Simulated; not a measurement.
# LaTl₃

```yaml
crystal:
  lattice:
    - [4.79900, 0.00000, 0.00000]
    - [0.00000, 4.79900, 0.00000]
    - [0.00000, 0.00000, 4.79900]
  atoms:
    - { symbol: La, position: [0.00000, 0.00000, 0.00000] }
    - { symbol: Tl, position: [0.00000, 0.50000, 0.50000] }
    - { symbol: Tl, position: [0.50000, 0.00000, 0.50000] }
    - { symbol: Tl, position: [0.50000, 0.50000, 0.00000] }
```

Atoms are numbered in the order listed.

The cell is COD entry 1538104, as deposited and not checked against the literature; nothing was relaxed.

No spin–orbit coupling, which matters for the heavy atoms here.

Levels of theory: DFT, PBE, all-electron LAPW, scalar-relativistic; DFT, PBE, PAW with the program's default frozen-core files, scalar-relativistic.

For LAPW: a Γ-centred 9×9×9 k mesh, Fermi–Dirac smearing of 0.08 eV, basis error target 1 meV/atom, no spin polarisation. PAW takes a cutoff of 420 eV at this cell. The runs share mesh, smearing and spin set-up. Values come from LAPW unless marked.

```json
{
 "Pressure at this cell": "3.39 GPa",
 "Band gap": "none: bands cross the Fermi level, a metal",
 "Density of states at the Fermi level (0.2 eV bin)": "1.57 states/eV per cell",
 "Löwdin charges (with 0.03 e of the cell spilling out of the atomic basis, so their sizes and signs hang on that basis)": "La1 0.31, Tl2 -0.09 e",
 "Bader charges (from the PAW run)": "La1 +1.22, Tl2 -0.41 e",
 "Volume per atom": "27.63 Å³"
}
```

Time and hardware: of two timed runs behind this (inputs of 4 atoms), the shorter took 18 s of wall time and the longer 53 s, on one thread (processor not recorded). The program was a development build.
